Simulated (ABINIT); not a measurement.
# InAg (P1) in ABINIT: phonons with LDA

Aim: the phonons of InAg with LDA.

All numbers are computed with ABINIT 10.8.3 (patched build); they aren't measurements. Logs are shortened: lines on timing, memory, paths and dates and some standing lists are left out, and cuts for length are marked. The log counts tension as positive stress, the text compression.

### Step 1. The cell of the first run

The typed cell holds 2 atoms: a = 3.583 Å, b = 3.715 Å, c = 3.322 Å, α = 84.97°, β = 93.91°, γ = 95.31°.

The cell comes from a database or a generator and needn't be the stable form of this composition.

### Step 2. Phonons, LDA, spin-orbit coupling, no magnetisation (cell strained at random at fixed volume)

run.abi reads:

```
ndtset 2

pp_dirpath "./"
pseudos "In.hgh, Ag.hgh"

acell 3*1.0 Angstrom
rprim
     3.5767690000    -0.1674350000    -0.1164680000
    -0.1660070000     3.7076510000     0.1560570000
    -0.1118530000     0.1474240000     3.3167240000
ntypat 2
znucl 49 47
natom 2
typat 1 2
chkprim 0
chksymtnons 0
tolsym 1.0e-6
xred
   0.5015355600   0.5057081200   0.4921356500
   0.9984644400   0.9942918800   0.0078643500

ecut 14.0

ngkpt 8 8 10
nshiftk 1
shiftk 0.0 0.0 0.0

ixc 7

nband 16
occopt 3
tsmear 0.00734986

nspinor 2
nspden 1
so_psp 2*1

nstep 80

prteig 0
prtebands 0
prtwf 0
prtden 0
prtpot 0

kptopt1 1
tolvrs1 1.0e-15
prtwf1 1
tolwfr1 1.0e-14
nbdbuf1 4
nline1 6

rfphon2 1
rfatpol2 1 2
rfdir2 1 1 1
getwfk2 1
kptopt2 2
nqpt2 1
qpt2 0.0 0.0 0.0
tolvrs2 1.0e-8
```

mrgddb.in reads:

```
merged_DDB
InAg
2
runo_DS1_DDB
runo_DS2_DDB
```

anaddb.abi reads:

```
ddb_filepath "merged_DDB"
output_file "anaddb.abo"
outdata_prefix "ana"
asr 1
chneut 0
dipdip 0
dieflag 0
enunit 0
eivec 1
nph1l 1
qph1l 0.0 0.0 0.0 1.0
```

Potentials or basis: HGH LDA.

Run with:

```
$ abinit run.abi > log 2>&1
$ mrgddb < mrgddb.in > mrgddb.log 2>&1
$ anaddb anaddb.abi > anaddb.log 2>&1
```

run.abo:

```text
.Version 10.8.3 of ABINIT
 DATASET    1 : space group P1 (#  1); Bravais aP (primitive triclinic)
================================================================================
 Values of the parameters that define the memory need for DATASET  1.
     intxc =       0    ionmov =       0      iscf =       7    lmnmax =       9
     lnmax =       9     mgfft =      24  mpssoang =       5    mqgrid =    3001
     natom =       2  nloc_mem =       1    nspden =       1   nspinor =       2
    nsppol =       1      nsym =       1    n1xccc =       0    ntypat =       2
    occopt =       3   xclevel =       1
       mpw =         749          nfft =       13824          nkpt =         324
================================================================================
================================================================================

 DATASET    2 : space group P1 (#  1); Bravais aP (primitive triclinic)
================================================================================
 Values of the parameters that define the memory need for DATASET  2 (RF).
     intxc =       0      iscf =       7    lmnmax =       9     lnmax =       9
     mgfft =      24  mpssoang =       5    mqgrid =    3001     natom =       2
  nloc_mem =       1    nspden =       1   nspinor =       2    nsppol =       1
      nsym =       1    n1xccc =       0    ntypat =       2    occopt =       3
   xclevel =       1
      nfft =       13824          nkpt =         324
================================================================================
================================================================================

--------------------------------------------------------------------------------
------------- Echo of variables that govern the present computation ------------
--------------------------------------------------------------------------------
 -outvars: echo values of preprocessed input variables --------
            acell      1.8897261259E+00  1.8897261259E+00  1.8897261259E+00 Bohr
              amu      1.14820000E+02  1.07868200E+02
          chkprim           0
      chksymtnons           0
             ecut      1.40000000E+01 Hartree
           getwfk1          0
           getwfk2          1
                       outvar_i_n : Printing only first  50 k-points.
              ixc           7
           jdtset        1    2
                       outvar_i_n : Printing only first  50 k-points.
           kptopt1          1
           kptopt2          2
         kptrlatt        8    0    0      0    8    0      0    0   10
          kptrlen      5.41607524E+01
            natom           2
            nband          16
           nbdbuf           4
           ndtset           2
            ngfft          24      24      24
             nkpt         324
            nline1          6
            nline2          4
             nqpt1          0
             nqpt2          1
          nspinor           2
            nstep          80
             nsym           1
           ntypat           2
                       prtocc : prtvol=0, do not print more k-points.
           occopt           3
        optdriver1          0
        optdriver2          1
           prtden           0
        prtebands           0
           prteig           0
            prtwf1          1
            prtwf2          0
           rfphon1          0
           rfphon2          1
            rprim      3.5767690000E+00 -1.6743500000E-01 -1.1646800000E-01
                      -1.6600700000E-01  3.7076510000E+00  1.5605700000E-01
                      -1.1185300000E-01  1.4742400000E-01  3.3167240000E+00
          spgroup           1
           tolsym      1.00000000E-06
           tolvrs1     1.00000000E-15
           tolvrs2     1.00000000E-08
           tolwfr1     1.00000000E-14
           tolwfr2     0.00000000E+00
           tsmear      7.34986000E-03 Hartree
            typat      1  2
                       outvars : Printing only first  50 k-points.
           xangst      1.6548789067E+00  1.8635672164E+00  1.6527845701E+00
                       3.4053375933E+00  3.5204687836E+00  6.4960929909E-02
            xcart      3.1272679051E+00  3.5216316562E+00  3.1233101826E+00
                       6.4351554177E+00  6.6527218358E+00  1.2275836641E-01
             xred      5.0153556000E-01  5.0570812000E-01  4.9213565000E-01
                       9.9846444000E-01  9.9429188000E-01  7.8643500000E-03
[... 137 lines left out ...]
 frms,max,avg= 3.6377890E-04 5.8074359E-04  -1.204E-09 -8.358E-09 -1.836E-09 h/b

 cartesian forces (eV/Angstrom) at end:
    1      0.00254116684153     0.02986303627677    -0.01230911705633
    2     -0.00254116684153    -0.02986303627677     0.01230911705633
 frms,max,avg= 1.8706263E-02 2.9863036E-02  -6.190E-08 -4.298E-07 -9.439E-08 e/A
 length scales=  1.889726125908  1.889726125908  1.889726125908 bohr
              =  1.000000000000  1.000000000000  1.000000000000 angstroms
 Fermi (or HOMO) energy (hartree) =   0.02833   Average Vxc (hartree)=  -0.27605
 Eigenvalues (hartree) for nkpt= 324  k points:
 kpt#   1, nband= 16, wtk=  0.00156, kpt=  0.0000  0.0000  0.0000 (reduced coord)
  -0.28605   -0.28605    0.13753    0.13753    0.18176    0.18176    0.24350    0.24350
   0.25956    0.25956    0.29499    0.29499    0.36179    0.36179    0.54144    0.54144
      occupation numbers for kpt#   1
   1.00000    1.00000    0.00000    0.00000    0.00000    0.00000    0.00000    0.00000
   0.00000    0.00000    0.00000    0.00000    0.00000    0.00000    0.00000    0.00000
 prteigrs : prtvol=0 or 1, do not print more k-points.

--- !EnergyTerms
iteration_state     : {dtset: 1, }
comment             : Components of total free energy in Hartree
kinetic             :  8.41171639520844E-01
hartree             :  3.22293396946431E-02
xc                  : -8.84680871534245E-01
Ewald energy        : -2.48604851342950E+00
psp_core            :  1.30503600946613E-01
local_psp           : -1.99102887637314E-02
non_local_psp       : -1.53367158047148E-01
internal            : -2.54010225161253E+00
'-kT*entropy'       : -3.30767103057614E-03
total_energy        : -2.54340992264310E+00
total_energy_eV     : -6.92097097869021E+01
band_energy         : -4.19294833856460E-01
...

 Cartesian components of stress tensor (hartree/bohr^3)
  sigma(1 1)=  9.56582200E-04  sigma(3 2)= -1.86514818E-05
  sigma(2 2)=  9.65064345E-04  sigma(3 1)=  2.44591830E-06
  sigma(3 3)=  9.20005537E-04  sigma(2 1)=  6.34063530E-05

-Cartesian components of stress tensor (GPa)         [Pressure= -2.7868E+01 GPa]
- sigma(1 1)=  2.81436200E+01  sigma(3 2)= -5.48745540E-01
- sigma(2 2)=  2.83931733E+01  sigma(3 1)=  7.19614007E-02
- sigma(3 3)=  2.70674974E+01  sigma(2 1)=  1.86547931E+00

================================================================================
== DATASET  2 ==================================================================

--- !DatasetInfo
iteration_state: {dtset: 2, }
dimensions: {natom: 2, nkpt: 324, mband: 16, nsppol: 1, nspinor: 2, nspden: 1, mpw: 749, }
cutoff_energies: {ecut:  14.0, pawecutdg:  -1.0, }
electrons: {nelect:   4.00000000E+00, charge:   0.00000000E+00, occopt:   3.00000000E+00, tsmear:   7.34986000E-03, }
meta: {optdriver: 1, rfphon: 1, }
...

 mkfilename : getwfk/=0, take file _WFK from output of DATASET   1.

 Exchange-correlation functional for the present dataset will be:
  LDA: Perdew-Wang 92 LSD fit to Ceperley-Alder data - ixc=7
  J.P.Perdew and Y.Wang, PRB 45, 13244 (1992)

 Real(R)+Recip(G) space primitive vectors, cartesian coordinates (Bohr,Bohr^-1):
 R(1)=  6.7591138 -0.3164063 -0.2200926  G(1)=  0.1484038  0.0064461  0.0047182
 R(2)= -0.3137078  7.0064450  0.2949050  G(2)=  0.0065068  0.1432759 -0.0061490
 R(3)= -0.2113715  0.2785910  6.2677000  G(3)=  0.0049051 -0.0065150  0.1600032
 Unit cell volume ucvol=  2.9535729E+02 bohr^3
 Angles (23,13,12)=  8.49659979E+01  9.39077440E+01  9.53149869E+01 degrees
 setup1 : take into account q-point for computing boxcut.

 getcut: wavevector=  0.0000  0.0000  0.0000  ngfft=  24  24  24
         ecut(hartree)=     14.000   => boxcut(ratio)=   2.02993
--------------------------------------------------------------------------------

 ==>  initialize data related to q vector <==

 The list of irreducible perturbations for this q vector is:
    1)    idir= 1    ipert=   1
    2)    idir= 2    ipert=   1
    3)    idir= 3    ipert=   1
    4)    idir= 1    ipert=   2
    5)    idir= 2    ipert=   2
    6)    idir= 3    ipert=   2
[... 248 lines left out ...]
 2DEtotal=   -0.1450396965E+00 Ha. Also 2DEtotal=   -0.394673120342E+01 eV
    (2DErelax=   -4.2193038021E+00 Ha. 2DEnonrelax=    4.0742641055E+00 Ha)
    (  non-var. 2DEtotal :   -1.4504010916E-01 Ha)

================================================================================

 ---- first-order wavefunction calculations are completed ----

 ==> Compute Derivative Database <==

  Dynamical matrix, in cartesian coordinates,
   if specified in the inputs, asr has been imposed
     j1       j2             matrix element
  dir pert dir pert     real part    imaginary part

   1    1   1    1        -0.0081783011        -0.0000000000
   1    1   2    1         0.0018029005        -0.0000000000
   1    1   3    1         0.0000339257        -0.0000000000
   1    1   1    2         0.0081783011         0.0000000000
   1    1   2    2        -0.0018029005         0.0000000000
   1    1   3    2        -0.0000339257         0.0000000000
[... 29 lines left out ...]
   3    2   1    1        -0.0000338879        -0.0000000000
   3    2   2    1         0.0015568051         0.0000000000
   3    2   3    1         0.0035170872        -0.0000000000
   3    2   1    2         0.0000338879         0.0000000000
   3    2   2    2        -0.0015568051        -0.0000000000
   3    2   3    2        -0.0035170872         0.0000000000

  Phonon wavevector (reduced coordinates) :  0.00000  0.00000  0.00000
 Phonon energies in Hartree :
  -3.344772E-04 -2.668106E-04 -1.757966E-04  0.000000E+00  0.000000E+00
   0.000000E+00
 Phonon frequencies in cm-1    :
  -7.340927E+01 -5.855817E+01 -3.858290E+01  0.000000E+00  0.000000E+00
   0.000000E+00

== END DATASET(S) ==============================================================
================================================================================

 -outvars: echo values of variables after computation  --------
            acell      1.8897261259E+00  1.8897261259E+00  1.8897261259E+00 Bohr
           etotal1    -2.5434099226E+00
           etotal2    -1.4503969654E-01
            fcart1     4.9417827103E-05  5.8074359360E-04 -2.3937421524E-04
                      -4.9417827103E-05 -5.8074359360E-04  2.3937421524E-04
            fcart2     0.0000000000E+00  0.0000000000E+00  0.0000000000E+00
                       0.0000000000E+00  0.0000000000E+00  0.0000000000E+00
            rprim      3.5767690000E+00 -1.6743500000E-01 -1.1646800000E-01
                      -1.6600700000E-01  3.7076510000E+00  1.5605700000E-01
                      -1.1185300000E-01  1.4742400000E-01  3.3167240000E+00
           strten1     9.5658219971E-04  9.6506434458E-04  9.2000553676E-04
                      -1.8651481801E-05  2.4459182957E-06  6.3406353043E-05
           strten2     0.0000000000E+00  0.0000000000E+00  0.0000000000E+00
                       0.0000000000E+00  0.0000000000E+00  0.0000000000E+00
           xangst      1.6548789067E+00  1.8635672164E+00  1.6527845701E+00
                       3.4053375933E+00  3.5204687836E+00  6.4960929909E-02
             xred      5.0153556000E-01  5.0570812000E-01  4.9213565000E-01
                       9.9846444000E-01  9.9429188000E-01  7.8643500000E-03
 Calculation completed.
```

It took 25 min on 1 thread of Intel Xeon Platinum 8259CL at 2.50GHz (Skylake/Cascade Lake), shared host; peak memory 0.41 GiB.

What came out:

- Free energy: -69.2097 eV
- Pressure: -27.9 GPa
- Largest force: 0.032 eV/Å
- Band gap on the k mesh: none (metal or under the smearing width)
- Highest phonon frequency at Γ: 0 cm⁻¹
- Most unstable mode: 73i cm⁻¹

Forces on the atoms (eV/Å):
```
In   0.003  0.030 -0.012
Ag  -0.003 -0.030  0.012
```

Phonon frequencies in cm⁻¹ (negative: imaginary):
```csv
q point,frequencies
"(0.000, 0.000, 0.000)",-73 -59 -39 0 0 0
```

Caveat: some modes are imaginary; the cell is more than 3 GPa from zero pressure, which shifts response properties; HGH potentials are hard and often keep d shells in the core, so these values are rough.
